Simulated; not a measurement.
Below is a relaxed structure of SnF₃. The cell was found from a structure generator's guess, not taken from experiment.

These are results of an electronic-structure code, DFT PBE, scalar-relativistic, plane waves, PAW, not measurements. Cutoff 420 eV, Γ-centred mesh, Gaussian smearing, no spin polarisation.

```
Sn F
1.0
     3.76631    0.00000    0.00000
    -1.88316    3.26172    0.00000
     0.00000    0.00000    6.38712
Sn F
1 3
Cartesian
  0.0000 0.0000 3.1936
  0.0000 2.1745 3.1936
  1.8832 1.0872 1.9278
  1.8832 1.0872 4.4593
```

Formation energies are uncorrected and refer to the elements' standard structures at the same level (F₂ as a molecule). The references include grey tin.

(1) Find its symmetry and describe it.

(2) How far does it lie from the elements in energy?

(3) Is it a metal?

## Answers

(1) P-6m2 (No. 187). Conventional cell: a = 3.766 Å, c = 6.387 Å. Around Sn lie 3 F at 2.17 Å and 6 F at 2.52 Å; F on a site of symmetry -6m2 has 3 Sn at 2.17 Å and 6 F at 2.52 Å; F on a site of symmetry 3m has 3 Sn at 2.52 Å and 4 F at 2.52–2.53 Å.

(2) −1.86 eV/atom.

(3) Yes, bands cross the Fermi level on the 12×12×8 mesh.

The last run used a 12×12×8 mesh (in the run's order of axes) for its 4-atom cell and Gaussian smearing of 0.10 eV. Weakly bound directions are ill-defined at this level, which has no dispersion term. An odd number of electrons in the primitive cell allows no gap without spin; a larger cell or a magnetic state could open one. A structure relaxed within its symmetry needn't be a true minimum. Another cell of SnF3 relaxed alike, in Fm-3m (a measured cell (COD)), lies 0.55 eV/atom lower, so this cell isn't the stable form at this level.

Wall time of the runs, where recorded: PBE single point (4 atoms), 3.1 s; PBE cell relaxation (3 runs, 4 to 8 atoms), 12 s to 1.8 min each. They ran on one thread of AMD EPYC 7R43 (Zen 3). Launch command: `dft run input.yaml --threads 1 --pin off --max-ram 2560MiB --backend cpu --events-out ev --progress --plain --runs-dir out`. This isn't a like-for-like benchmark. The hosts were shared with other jobs. The program was a development build.
